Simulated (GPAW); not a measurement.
Crystal: ScGa3.

```
CELL_PARAMETERS angstrom
4.09500 0.00000 0.00000
0.00000 4.09500 0.00000
0.00000 0.00000 4.09500
ATOMIC_POSITIONS crystal
Ga 0.50000 0.50000 0.00000
Ga 0.50000 0.00000 0.50000
Ga 0.00000 0.50000 0.50000
Sc 0.00000 0.00000 0.00000
```

- Program: GPAW 26.7.0
- Task: relaxation of cell and atoms
- Functional: PBE
- Dispersion: D4
- Potentials or basis: GPAW PAW data sets (gpaw-data 1.2.1)
- Cutoff: 600 eV
- Basis: pw
- k mesh: 7 × 7 × 7
- Occupations: fermi-dirac, width 0.05 eV
- Spin: no spin polarisation

At the start: pressure -2.8 GPa; volume 17.17 Å³/atom.

Task: Where does the relaxation end?

Result: Over 7 steps the energy falls by 6.3 meV/atom and the volume is 16.51 Å³/atom (-3.8 %); space group Pm-3m (No. 221, to 0.05 Å).

Step by step:
| step | energy change (eV) | largest force (eV/Å) | pressure (GPa) | volume (Å³) |
| --- | --- | --- | --- | --- |
| 1 | 0.0000 | 0.0000 | -2.79 | 68.67 |
| 2 | -0.0027 | 0.0000 | -2.65 | 68.52 |
| 3 | -0.0075 | 0.0000 | -2.35 | 68.22 |
| 4 | -0.0135 | 0.0000 | -1.92 | 67.79 |
| 5 | -0.0193 | 0.0000 | -1.36 | 67.27 |
| 6 | -0.0235 | 0.0000 | -0.68 | 66.68 |
| 7 | -0.0252 | 0.0000 | 0.08 | 66.05 |

Final structure:
```yaml
crystal:
  lattice:
    - [4.04234, 0.00000, 0.00000]
    - [0.00000, 4.04234, 0.00000]
    - [0.00000, 0.00000, 4.04234]
  atoms:
    - { symbol: Ga, position: [0.50000, 0.50000, 0.00000] }
    - { symbol: Ga, position: [0.50000, 0.00000, 0.50000] }
    - { symbol: Ga, position: [0.00000, 0.50000, 0.50000] }
    - { symbol: Sc, position: [0.00000, 0.00000, 0.00000] }
```

Caveat: the real-space grid changes only in steps as the cell moves; pairwise dispersion overbinds metals, which lowers pressure and volume.

Cost: the PBE+D4 cell relaxation behind this (4 atoms in its input) took 2.1 min (wall time) on one thread of Arm Neoverse V1. The host was shared with other jobs.
